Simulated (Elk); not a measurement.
**Mn: computed DOS**

```yaml
crystal:
  lattice:
    - [0.00000, 1.93150, 1.93150]
    - [1.93150, 0.00000, 1.93150]
    - [1.93150, 1.93150, 0.00000]
  atoms:
    - { symbol: Mn, position: [0.00000, 0.00000, 0.00000] }
```

The conventional cell has a = 3.863 Å, b = 3.863 Å, c = 3.863 Å, α = 90.00°, β = 90.00°, γ = 90.00°. Around Mn (atom 1) lie 12 Mn at 2.73 Å.

The cell comes from COD entry 9008590, which wasn't checked; take it as a given geometry. It was measured hot, at 1373 K.

Runs of this kind can end on a higher state of the open shell or of the magnetic order, so this needn't be the ground state of the method.

Theory: DFT, PBE, all-electron APW+lo, Dirac cores, scalar-relativistic bands (Elk 11.2.3 with local patches).

The runs use a Γ-centred 13×13×13 k mesh, Fermi–Dirac smearing of 0.0816 eV, R·Kmax = 8 on the mean sphere radius, lmax = 10, spin-polarised from start moments Mn up, ending with a cell moment of 2.66 μB; no run of a second program bears this one out, and levels, gaps and moments can depend on Elk's basis and start.

States per eV and cell, averaged over 0.4 eV, from -7.4 to 6.6 eV, with energies (bin centres) from the Fermi level; empty bins are left out. The partial columns, the largest 3 alone, are parts inside the muffin-tin spheres by angular momentum, or the part between the spheres (interstitial), summed over atoms of an element and both spins.

```json
{"E (eV)": "-7.4", "spin-up": "0.01", "spin-down": "0.00", "Mn d": "0.00", "interstitial": "0.01", "Mn p": "0.00"}
{"E (eV)": "-7.0", "spin-up": "0.03", "spin-down": "0.00", "Mn d": "0.00", "interstitial": "0.02", "Mn p": "0.00"}
{"E (eV)": "-6.6", "spin-up": "0.04", "spin-down": "0.02", "Mn d": "0.00", "interstitial": "0.03", "Mn p": "0.00"}
{"E (eV)": "-6.2", "spin-up": "0.06", "spin-down": "0.04", "Mn d": "0.00", "interstitial": "0.05", "Mn p": "0.00"}
{"E (eV)": "-5.8", "spin-up": "0.07", "spin-down": "0.05", "Mn d": "0.00", "interstitial": "0.06", "Mn p": "0.01"}
{"E (eV)": "-5.4", "spin-up": "0.09", "spin-down": "0.06", "Mn d": "0.01", "interstitial": "0.07", "Mn p": "0.01"}
{"E (eV)": "-5.0", "spin-up": "0.11", "spin-down": "0.07", "Mn d": "0.01", "interstitial": "0.08", "Mn p": "0.02"}
{"E (eV)": "-4.7", "spin-up": "0.15", "spin-down": "0.08", "Mn d": "0.03", "interstitial": "0.10", "Mn p": "0.02"}
{"E (eV)": "-4.3", "spin-up": "0.28", "spin-down": "0.10", "Mn d": "0.11", "interstitial": "0.14", "Mn p": "0.03"}
{"E (eV)": "-3.9", "spin-up": "0.57", "spin-down": "0.12", "Mn d": "0.32", "interstitial": "0.21", "Mn p": "0.04"}
{"E (eV)": "-3.5", "spin-up": "0.77", "spin-down": "0.14", "Mn d": "0.53", "interstitial": "0.24", "Mn p": "0.05"}
{"E (eV)": "-3.1", "spin-up": "0.90", "spin-down": "0.18", "Mn d": "0.72", "interstitial": "0.24", "Mn p": "0.06"}
{"E (eV)": "-2.7", "spin-up": "0.92", "spin-down": "0.27", "Mn d": "0.82", "interstitial": "0.24", "Mn p": "0.06"}
{"E (eV)": "-2.3", "spin-up": "1.01", "spin-down": "0.38", "Mn d": "0.99", "interstitial": "0.27", "Mn p": "0.07"}
{"E (eV)": "-2.0", "spin-up": "1.46", "spin-down": "0.46", "Mn d": "1.44", "interstitial": "0.32", "Mn p": "0.10"}
{"E (eV)": "-1.6", "spin-up": "1.52", "spin-down": "0.60", "Mn d": "1.68", "interstitial": "0.30", "Mn p": "0.09"}
{"E (eV)": "-1.2", "spin-up": "1.39", "spin-down": "0.75", "Mn d": "1.77", "interstitial": "0.27", "Mn p": "0.08"}
{"E (eV)": "-0.8", "spin-up": "1.25", "spin-down": "0.84", "Mn d": "1.75", "interstitial": "0.25", "Mn p": "0.09"}
{"E (eV)": "-0.4", "spin-up": "1.13", "spin-down": "0.91", "Mn d": "1.70", "interstitial": "0.23", "Mn p": "0.10"}
{"E (eV)": "0.0", "spin-up": "1.36", "spin-down": "0.95", "Mn d": "2.01", "interstitial": "0.20", "Mn p": "0.08"}
{"E (eV)": "0.4", "spin-up": "0.65", "spin-down": "0.94", "Mn d": "1.37", "interstitial": "0.15", "Mn p": "0.05"}
{"E (eV)": "0.7", "spin-up": "0.20", "spin-down": "1.05", "Mn d": "1.05", "interstitial": "0.13", "Mn p": "0.05"}
{"E (eV)": "1.1", "spin-up": "0.19", "spin-down": "0.82", "Mn d": "0.85", "interstitial": "0.10", "Mn p": "0.04"}
{"E (eV)": "1.5", "spin-up": "0.18", "spin-down": "0.88", "Mn d": "0.90", "interstitial": "0.10", "Mn p": "0.04"}
{"E (eV)": "1.9", "spin-up": "0.17", "spin-down": "1.11", "Mn d": "1.11", "interstitial": "0.10", "Mn p": "0.05"}
{"E (eV)": "2.3", "spin-up": "0.17", "spin-down": "1.32", "Mn d": "1.33", "interstitial": "0.09", "Mn p": "0.05"}
{"E (eV)": "2.7", "spin-up": "0.16", "spin-down": "1.39", "Mn d": "1.41", "interstitial": "0.08", "Mn p": "0.05"}
{"E (eV)": "3.1", "spin-up": "0.15", "spin-down": "0.48", "Mn d": "0.50", "interstitial": "0.06", "Mn p": "0.05"}
{"E (eV)": "3.4", "spin-up": "0.14", "spin-down": "0.28", "Mn d": "0.28", "interstitial": "0.07", "Mn p": "0.06"}
{"E (eV)": "3.8", "spin-up": "0.12", "spin-down": "0.25", "Mn d": "0.22", "interstitial": "0.07", "Mn p": "0.06"}
{"E (eV)": "4.2", "spin-up": "0.11", "spin-down": "0.22", "Mn d": "0.18", "interstitial": "0.07", "Mn p": "0.06"}
{"E (eV)": "4.6", "spin-up": "0.10", "spin-down": "0.19", "Mn d": "0.14", "interstitial": "0.07", "Mn p": "0.06"}
{"E (eV)": "5.0", "spin-up": "0.07", "spin-down": "0.17", "Mn d": "0.11", "interstitial": "0.06", "Mn p": "0.05"}
{"E (eV)": "5.4", "spin-up": "0.05", "spin-down": "0.15", "Mn d": "0.09", "interstitial": "0.05", "Mn p": "0.04"}
{"E (eV)": "5.8", "spin-up": "0.10", "spin-down": "0.13", "Mn d": "0.09", "interstitial": "0.06", "Mn p": "0.04"}
{"E (eV)": "6.1", "spin-up": "0.16", "spin-down": "0.10", "Mn d": "0.10", "interstitial": "0.07", "Mn p": "0.04"}
{"E (eV)": "6.5", "spin-up": "0.19", "spin-down": "0.06", "Mn d": "0.08", "interstitial": "0.08", "Mn p": "0.05"}
```

(1) Which of the resolved shells contributes most within 0.3 eV of the Fermi level?

(2) Where is the centre of the filled Mn d states between -15 eV and the top of the filled states?

Results:

(1) Mn d, with 87 % of all states there; Mn p follows with 3 %.

(2) -1.58 eV from the Fermi level.

Run time: the Elk run behind this took 2.5 min on one thread (processor not recorded).
